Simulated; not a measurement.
## Sensitivity of the gradients in KPPbS4 to the input

Cell: a structure deposited in the COD, atoms as given.

Space group Pnma (No. 62); a = 17.0450, b = 6.6600, c = 6.4730 Å.

```csv
site,Wyckoff,site symmetry,x,y,z
K,4c,.m.,0.2908,0.2500,0.4997
P,4c,.m.,0.0991,0.2500,0.2179
Pb,4c,.m.,0.0203,0.2500,0.7139
S13,4c,.m.,0.9800,0.2500,0.1535
S17,8d,1,0.1240,0.0034,0.3939
S25,4c,.m.,0.1650,0.2500,0.9565
```

One atom of each set is listed.

Reference run. The numbers come from a DFT calculation (PBE, plane waves and PAW, scalar-relativistic, 420 eV cutoff, Γ-centred 2×4×5 k-points, Fermi–Dirac smearing 0.02 eV).

Q: The input is changed as follows: `kpoints.mp_grid.grid`: [2, 4, 5] → [1, 1, 1]; `scf.max_iter`: not typed → 75. What happens to V_zz (10²¹ V/m²) and η?

A: 

```
site  V_zz reference  η reference  V_zz changed  η changed
   K            1.56         0.25          2.28       0.90
   P            1.03         0.24         -3.38       0.47
  Pb           16.59         0.47          7.93       0.96
 S13           16.11         0.25         13.64       0.60
 S17           16.61         0.07         17.43       0.23
 S25           17.36         0.31         16.54       0.37
```

The largest change of V_zz along a kept axis is on S13, from 16.11 to 13.64. The whole tensor moves most on Pb, by 19.00 along its most changed direction. In per cent, |V_zz| changes by +46 on K, -15 to +5 on S (all sites that start above 0.5, bar those whose gradient vanishes or changes sign or whose main axis turns by over 40°). Where |V_zz| stays above 0.1 and the axes keep their order, η moves most on K, from 0.25 to 0.90. On Pb, P the largest principal value lies along another axis in the second run, so the two V_zz can't be compared directly. At these positions the changed run has forces up to 1.0 eV/Å, so its atoms aren't at their own equilibrium. SCF iterations: 8 and 8. The changed input holds the Γ point alone as its k-mesh, so its numbers aren't properties of the crystal.

On the reference run: The largest force is 0.3 eV/Å, so the atoms aren't at the calculated equilibrium and relaxing them would move these values. Spin–orbit coupling is left out, which by the program's warning shifts gradients at and beside heavy atoms such as Pb by some per cent, and by up to a factor of two.

Time and hardware: of two timed runs behind this (inputs of 28 atoms), the shorter took 5.7 s of wall time and the longer 38 s, on 4 threads of Intel Xeon 6975P-C (Granite Rapids). Launch command: `dft run input.yaml --threads 4 --pin off --max-ram 8192MiB --backend cpu --events-out ev --progress --plain --runs-dir out`. The hosts were shared with other jobs. The program was a development build.
